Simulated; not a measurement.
# Which way does InS + GeSe ⇌ InSe + GeS run?

Plane-wave DFT with scalar-relativistic PAW potentials, cutoff 420 eV, Γ-centred meshes chosen by cell and gap, Gaussian smearing with energies taken to zero width. Every cell was relaxed (cell and atoms) in a run of its own, within the symmetry of its start. Functional: PBE.

Total energies hold large constants for each element; a whole number of eV per atom of each element is taken off below, which cancels in a balanced reaction.

| compound | lowest structure computed | structures tried | V (Å³/atom) | gap on mesh (eV) | E (eV per formula unit, common shift removed) |
| --- | --- | --- | --- | --- | --- |
| InS | Pnnm | 6 | 26.08 | 1.50 | -0.9355 |
| GeSe | R3m | 5 | 23.74 | 0.50 | -0.5247 |
| InSe | P6_3/mmc | 7 | 33.32 | 0.70 | -0.9757 |
| GeS | Pnma | 7 | 22.03 | 1.24 | -0.5819 |

Problem. Work out the reaction energy at 0 K.

Solution. ΔE = E(InSe) + E(GeS) − E(InS) − E(GeSe) = -0.097 eV, or -9.4 kJ per mole of reaction (-24.3 meV/atom). The right side is lower: In takes Se and Ge takes S. All four are computed as solids; where they are solids at ordinary conditions entropy changes little. A lower structure that wasn't tried would shift the value, and mixed crystals may lie lower than either side. This functional puts GeSe lowest in R3m, which isn't its usual phase at room temperature.

Each cell of GeS, InSe holds layers, and where no dispersion correction was added their binding is poorly described.

Run times: 4 timed runs behind this (PBE cell relaxation; inputs of 2 to 8 atoms) needed 54 s to 8.6 min of wall time each, on 1 to 4 threads of various AMD EPYC and Arm Neoverse processors. Launch command of the longest: `dft run input.yaml --threads 1 --pin off --max-ram 2560MiB --backend cpu --events-out ev --progress --plain --runs-dir out`. The hosts were shared, and the program was a development build.
